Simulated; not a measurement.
## LiF with Ni replacing Li — gradients and hyperfine constants around a point defect

Defect: Ni replacing Li, cell charge +1, 54 atoms; a supercell of LiF (rock salt type, Fm-3m) built from a structure deposited in the COD, with the ions relaxed around the defect (PBE).

Space group Fm-3m (No. 225); a = 12.0840 Å.

| site | Wyckoff | site symmetry | x | y | z |
| --- | --- | --- | --- | --- | --- |
| Ni | 4a | m-3m | 0.0000 | 0.0000 | 0.0000 |
| Li2 | 48h | m.m2 | 0.1709 | 0.1709 | 0.0000 |
| Li5 | 32f | .3m | 0.3333 | 0.1667 | 0.1667 |
| Li15 | 24e | 4m.m | 0.5000 | 0.5000 | 0.3367 |
| F28 | 32f | .3m | 0.1660 | 0.1660 | 0.1660 |
| F30 | 24e | 4m.m | 0.5000 | 0.5000 | 0.1659 |
| F32 | 48i | m.m2 | 0.5000 | 0.3337 | 0.3337 |
| F41 | 4b | m-3m | 0.5000 | 0.5000 | 0.5000 |

One atom of each set is listed; the run and its k-mesh use a cell of 54 atoms with edges of 8.54, 8.54, 8.54 Å.

Level of theory: DFT, PBE, plane waves and PAW, scalar-relativistic, collinear spin, 420 eV cutoff, Γ-centred 3×3×3 k-points, Fermi–Dirac smearing 0.01 eV, cell charge +1. Start moments as typed (μB): 2 on each Ni, none on the rest.

Conventions: |V_zz| ≥ |V_yy| ≥ |V_xx|, η = (V_xx − V_yy)/V_zz, C_Q = eQV_zz/h.

Moments used: Q(61Ni) = 162.0 mb; Q(7Li) = -40.10 mb. A dash for C_Q marks nuclei without such a moment.

A_iso = (2μ₀/3) g_e μB g_N μN ρ_s(0)/(2S h), the Fermi-contact part, from the all-electron spin density at the nucleus; none is given for heavy atoms that carry spin.

(1) List the sites by distance from the defect with their parameters.

## Answers

(1) The cell carries 2 unpaired electrons (S = 1).

| site | atoms alike | distance (Å) | V_zz (10²¹ V/m²) | η | C_Q (MHz) | m (μB) | A_iso (MHz) |
| --- | --- | --- | --- | --- | --- | --- | --- |
| Ni | 1 | 0.00 | 0.00 | – | 0 | 1.64 | 68.7 (61Ni) |
| F30 | 6 | 2.00 | 6.12 | 0.00 | – | 0.05 | 117.8 (19F) |
| Li2 | 12 | 2.92 | -0.043 | 1.00 | 0.041 | 0.00 | -0.1 (7Li) |
| F28 | 8 | 3.47 | -0.063 | 0.00 | – | 0.00 | -0.4 (19F) |
| Li15 | 6 | 4.07 | 0.043 | 0.00 | -0.041 | 0.00 | 0.6 (7Li) |
| F32 | 12 | 4.51 | 0.23 | 0.85 | – | 0.00 | 1.2 (19F) |
| Li5 | 8 | 4.93 | -0.005 | 0.00 | 0.005 | 0.00 | 0.0 (7Li) |
| F41 | 1 | 6.04 | 0.00 | – | – | 0.00 | 0.3 (19F) |

In the pure host every site is cubic and has no gradient, so all of these come from the defect and its images; values under about 0.05 can also be noise of the relaxation.

The impurity has 6 F at 2.00 Å.

The defect repeats with the cell of 54 atoms, so it feels its images. F32, Li5 and F41 lie about as near to a second image as to the first, so V_zz and η there (zeros too) aren't those beside a lone defect. The relaxation keeps the site symmetry m-3m of the start, so the impurity can't leave its site; a start off the site could end lower. A uniform background compensates the cell's charge. The cell keeps the host's lattice, and with the defect in it the PBE pressure is 6 GPa (in a charged cell this depends on the convention for the mean potential). Where η is near 1 the sign of V_zz means little. Semilocal functionals spread defect spins too far and underestimate core polarisation. Measured constants also hold orbital terms, which on transition-metal ions can be as large as the contact part and opposite in sign.

Time and hardware: the run behind this (54 atoms in its input) took 5.6 min of wall time on one thread of Arm Neoverse V1. The command was `dft run input.yaml --threads 1 --pin off --max-ram 3072MiB --backend cpu --events-out ev --progress --plain --runs-dir out`. The machine was shared, and the program was a development build.
